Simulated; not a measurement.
How the vibrations of AlRu change with volume

Theory: DFT PBE, scalar-relativistic, plane waves, PAW. Settings: 420 eV plane-wave cutoff, Γ-centred 14×14×14 mesh, Fermi-Dirac smearing of 0.15 eV. No spin polarisation. Phonons by linear response, acoustic sum rule imposed.

The cell, relaxed at this level:
```xyz
2
Lattice="3.0062 0.0000 0.0000 0.0000 3.0062 0.0000 0.0000 0.0000 3.0062" Properties=species:S:1:pos:R:3 pbc="T T T"
Al    0.0000    0.0000    0.0000
Ru    1.5031    1.5031    1.5031
```

In a metal, frequencies depend on the k mesh and the smearing, soft modes most.

Cells at 0.98 and 1.02 times the equilibrium volume were relaxed in shape and atoms as far as symmetry leaves them free; γ = −d ln ν / d ln V, modes matched by rank.

Problem. Give the optical frequencies at Γ (cm⁻¹) at the three volumes and the mode Grüneisen parameters.

Solution.
| 0.98 V | V | 1.02 V | γ | degeneracy |
| --- | --- | --- | --- | --- |
| 318 | 306 | 294 | 2.03 | 3 |

Problem. What pressures hold the two strained cells, and what bulk modulus follows?

Solution. 4.26 GPa at 0.98 V and -3.82 GPa at 1.02 V, so B = −dP/d ln V ≈ 202 GPa.

Cost: 6 runs of about 1.2 core-minutes in all, on AMD EPYC 7R13 Processor (Zen 3) (shared hosts).